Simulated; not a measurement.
**NbRh: do energies and stresses tell the same story?**

Theory: DFT PBEsol, scalar-relativistic, plane waves, PAW.

Plane waves to 420 eV, a k mesh through Γ of 10×16×10 on the computed 4-atom cell and Gaussian smearing (0.10 eV); no spin polarisation.

Relaxed cell: Pmma, a = 4.517 Å, b = 2.803 Å, c = 4.864 Å, α = 90.00°, β = 90.00°, γ = 90.00°, 4 atoms in the primitive cell. Whether it is the stable form of this composition wasn't checked.

Energies at zero smearing and pressures from the stress tensor, at volumes with shape and atoms relaxed:
| V (Å³/atom) | E − E(first) (meV/atom) | P (GPa) |
| --- | --- | --- |
| 13.549 | 0.00 | 40.20 |
| 14.011 | -97.16 | 27.59 |
| 14.473 | -160.75 | 16.88 |
| 14.935 | -195.82 | 7.77 |
| 15.397 | -206.62 | 0.01 |
| 15.859 | -196.77 | -6.58 |
| 16.320 | -169.37 | -12.17 |
| 16.936 | -110.21 | -18.30 |

Task: Check P = −dE/dV between neighbouring volumes, and get the bulk modulus from the pressures alone.

Result: With 1 eV/Å³ = 160.2 GPa:
```
middle V (Å³/atom)  −ΔE/ΔV (GPa) mean P (GPa)
            13.780        33.701        33.899
            14.242        22.057        22.236
            14.704        12.165        12.325
            15.166         3.746         3.891
            15.628        -3.418        -3.286
            16.090        -9.501        -9.377
            16.628       -15.392       -15.234
```

The two differ by 0.20 GPa at most. The mean of two end pressures misses the average over a step by about ΔV² P″/12, up to 0.17 GPa here; with that taken off 0.05 GPa remains. The stress is the derivative of the free energy, not of the energy at zero smearing, and with free energies 0.01 GPa remains. Around V = 15.397 Å³/atom, the two neighbours give B = −V ΔP/ΔV = 15.397 × 14.35 / 0.924 = 239.2 GPa, against B0 = 237.7 GPa from the Birch–Murnaghan fit of the energies.

Wall times with 4 atoms in the input, where recorded: PBEsol fixed-volume relaxation (7 runs), 67 s to 1.9 min each; PBEsol cell relaxation, 1.8 min; PBEsol single point, 2.2 min. They ran on one thread of virtual AMD Turin (Zen 5). Launch command: `dft run input.yaml --threads 1 --pin off --max-ram 2560MiB --backend cpu --events-out ev --progress --plain --runs-dir out`. Each time covers all that its run computed. The hosts were shared, and the program was a development build.
